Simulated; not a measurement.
NbC (Niobocarbide): convergence with k mesh

The system is NbC (Niobocarbide).

```xyz
2
Lattice="0.0000 2.2346 2.2346 2.2346 0.0000 2.2346 2.2346 2.2346 0.0000" Properties=species:S:1:pos:R:3 pbc="T T T"
Nb    0.0000    0.0000    0.0000
C     2.2346    2.2346    2.2346
```

| Quantity | Value |
| --- | --- |
| Program | unnamed code |
| Task | convergence study |
| Functional | PBE |
| Potentials or basis | built-in PAW |
| Cutoff | 420 eV (not typed: the program's choice for these potentials) |
| k mesh | 3 × 3 × 3 |
| Occupations | fermi-dirac, width 0.1 eV |
| Spin | no spin polarisation |

These are the settings of the first run; the series varies k mesh, with any setting tied to it.

Hardware: 2 threads of Arm Neoverse V1, with other jobs on the host.

**Question.** The values tried are 3 × 3 × 3, 4 × 4 × 4, 5 × 5 × 5, 6 × 6 × 6, 7 × 7 × 7, 9 × 9 × 9, 12 × 12 × 12, 14 × 14 × 14, 17 × 17 × 17, loosest first. From which on does the pressure stay within 0.1 GPa of the tightest run that finished?

**Answer.** From 7 × 7 × 7 on.

| k mesh | energy less the tightest run, at zero smearing (meV/atom) | pressure (GPa) | SCF cycles | CPU time (s) | peak memory (GiB) |
| --- | --- | --- | --- | --- | --- |
| 3 × 3 × 3 | 225.32 | 7.48 | 6 | 0.54 | 0.25 |
| 4 × 4 × 4 | 84.24 | 4.84 | 6 | 0.64 | 0.25 |
| 5 × 5 × 5 | -8.09 | 3.24 | 6 | 0.66 | 0.26 |
| 6 × 6 × 6 | -10.47 | 3.02 | 6 | 0.79 | 0.26 |
| 7 × 7 × 7 | 0.95 | 3.32 | 6 | 0.87 | 0.26 |
| 9 × 9 × 9 | 4.25 | 3.43 | 6 | 1.2 | 0.27 |
| 12 × 12 × 12 | 2.91 | 3.43 | 6 | 2 | 0.28 |
| 14 × 14 × 14 | 0.03 | 3.37 | 6 | 2.7 | 0.3 |
| 17 × 17 × 17 | 0.00 | 3.37 | 6 | 4 | 0.33 |

Against the tightest run, the energy stays within 1 meV/atom from 14 × 14 × 14 on. Meshes of other sizes hit other points, so gaps and Fermi surfaces needn't settle smoothly. The tightest run that finished is the yardstick and may itself not be fully converged.
